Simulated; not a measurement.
# Competing collinear orders in FeNi (P4/mmm)

Geometry: a structure as deposited in COD, repeated to hold the magnetic orders; nothing is relaxed.

Common settings: LDA, 10×14×7 k mesh, Fermi–Dirac smearing of 0.08 eV. PAW means the program on its default frozen-core files; LAPW is all-electron LAPW. Site moments are integrated in spheres about the atoms, whose radii differ between the methods.

Input of the first run:

```yaml
crystal:
  lattice:
    - [0.0, 0.0, 3.582]
    - [2.533, 0.0, 0.0]
    - [0.0, 5.066, 0.0]
  atoms:
    - { symbol: Fe, position: [0.0, 0.0, 0.0], spin: 3.0 }
    - { symbol: Fe, position: [0.0, 0.0, 0.5], spin: 3.0 }
    - { symbol: Ni, position: [0.5, 0.5, 0.25], spin: 1.5 }
    - { symbol: Ni, position: [0.5, 0.5, 0.75], spin: 1.5 }
magnetization:
  spin_polarized: true
kpoints:
  mp_grid: { grid: [10, 14, 7] }
scf:
  occupations: { method: fermi_dirac, width: 0.08 }
  lower_state_search: "off"
hamiltonian:
  xc: lda
  pseudopotentials: { kind: paw }
output:
  forces: true
  stress: true
  eigenvalues: true
  populations: true
  write_density: true
  write_potential: true
  elf: true
  volumetric_format: npy
```

Command: `dft run input.yaml --threads 2 --pin off --max-ram 6144MiB --backend cpu --events-out ev --progress --plain --runs-dir out`

The input for «start Fe1↑ Fe2↑ Ni3↑ Ni4↓» by LAPW differs from it in these lines, output keys apart:

```diff
-    - { symbol: Ni, position: [0.5, 0.5, 0.75], spin: 1.5 }
+    - { symbol: Ni, position: [0.5, 0.5, 0.75], spin: -1.5 }
-  pseudopotentials: { kind: paw }
+  pseudopotentials: { kind: all_electron, lapw: { basis_error: 0.0005 } }
```

Energies count from the run that starts all moments parallel. Patterns list the atoms that start with 0.5 μB or more.

```csv
start,ΔF PAW (meV/atom),ΔF LAPW (meV/atom),"largest moment, PAW (μB)","M, PAW (μB/cell)","order at the end, PAW","P, PAW (GPa)"
"Fe1↑, Fe2↑, Ni3↑, Ni4↑",0.0,0.0,2.59,6.43,kept,-19.5
"Fe1↑, Fe2↑, Ni3↑, Ni4↓",0.0,0.0,2.59,6.43,changed,-19.5
"Fe1↑, Fe2↓, Ni3↑, Ni4↓",+71.8,+71.5,2.43,0.00,changed,-21.3
"Fe1↑, Fe2↓, Ni3↑, Ni4↑",+71.8,–,2.43,0.00,changed,-21.3
"Fe1↑, Fe2↑, Ni3↓, Ni4↓",0.0,–,2.59,6.43,changed,-19.5
no spin polarisation,?,–,0.00,0.00,–,-32.2
```

Task: Fill in "ΔF PAW (meV/atom)" for the row "no spin polarisation".

Result: +235.3.

The lowest of these ends as follows. Site moments (μB): Fe1 2.59, Fe2 2.59, Ni3 0.67, Ni4 0.67. Cell moment 6.43 μB. Orders of other supercells weren't tried and can lie lower.

The start Fe1↑, Fe2↑, Ni3↑, Ni4↓ ends so. Site moments (μB): Fe1 2.59, Fe2 2.59, Ni3 0.67, Ni4 0.67. Cell moment 6.43 μB.

The start Fe1↑, Fe2↓, Ni3↑, Ni4↓ ends so. Site moments (μB): Fe1 2.43, Fe2 -2.43, Ni3 0.00, Ni4 0.00. Cell moment 0.00 μB.

The PAW files were made with PBE; the program remakes their cores once for the run's functional and then keeps them frozen. This cell lies far from its zero-pressure volume, so the numbers describe the cell as given rather than the relaxed compound. The runs typed with the search for lower states off end where their start leads. The magnetic state is the one that this cell and start allow. It needn't be the compound's measured order, which may need a larger cell or be absent.

Cost: 9 timed runs behind this (inputs of 4 atoms) took 14 s to 9.3 min of wall time each (median 80 s), on 2 threads of Arm Neoverse N1. The hosts were shared with other jobs. The program was a development build.
